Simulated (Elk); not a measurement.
Ag: interstitial charge against volume per atom

Results calculated with Elk 11.2.3 patched, not measured. All-electron APW+lo DFT of a crystal at fixed atoms; charges and moments inside the muffin-tin spheres and between them, moments signed along the start.

Cell of the first row (space group P6_3/mmc, No. 194):
```
cell vectors (Å)
   2.8273     0.0000     0.0000
  -1.4136     2.4485     0.0000
   0.0000     0.0000     9.7959
atoms (fractions of the cell vectors)
Ag  0.33333  0.66667  0.25000
Ag  0.66667  0.33333  0.75000
Ag  0.00000  0.00000  0.00000
Ag  0.00000  0.00000  0.50000
```

Settings of every row: method all-electron APW+lo; functional PBE; relativity scalar; k mesh 13x13x4; filling fermi-dirac; smearing width 0.0544 eV; radius times cutoff 8; density cutoff 16 1/bohr; wave l max 10; potential l max 7; inner l max 3; radial mesh scale 2; empty states per atom 8; radial step 4; loop limit 120; point nuclei yes; added local orbitals none.

Atom:
```csv
element,start moment (sign of the seed field),sphere radius (Å)
Ag,0,1.3282
Ag,0,1.3282
Ag,0,1.3282
Ag,0,1.3282
```

```csv
row,volume per atom (Å³),interstitial charge (electrons)
1,16.953,4.8367
2,17.314,4.9244
3,17.675,5.0051
4,17.855,5.0432
5,18.035,5.0795
6,18.216,?
7,18.396,5.1478
8,18.757,5.2108
9,19.117,5.2687
```

Question: what interstitial charge should row 6 give?

Worked fit of interstitial charge. Take t = volume per atom − 18, in Å³. The shown rows have t = -1.047, -0.686, -0.325, -0.145, 0.035, 0.396, 0.757, 1.117. Least squares give interstitial charge = 5.07248 + 0.200774 × t − 0.022905 × t² electrons; a straight line predicts inner rows, each left out in turn, worse (root mean square 0.0086 against 0.00055 electrons). The rows lie off it by -0.0005, 0.0004, 0.0003, 0.0003, 0.0000, -0.0006, -0.0005, 0.0005 (root mean square 0.00043 electrons), a smooth pattern that one more power would take up: the form is only approximate. The withheld row has t = 0.216, so the fit gives 5.07248 + 0.200774 × (0.216) − 0.022905 × (0.216)² = 5.1148 electrons.

The calculation gave 5.1145 electrons. The fit lies 0.0003 electrons (0.069 % of the column's range) above it; its largest miss of a shown row is 0.0006 electrons.

Cost: 9 timed runs behind this (inputs of 4 atoms) took 2.2 to 5.1 min of wall time each (median 3.6 min), on one thread of Arm Neoverse N1 or Arm Neoverse V1. Launch command: `OMP_NUM_THREADS=1 elk`. The hosts were shared with other jobs.
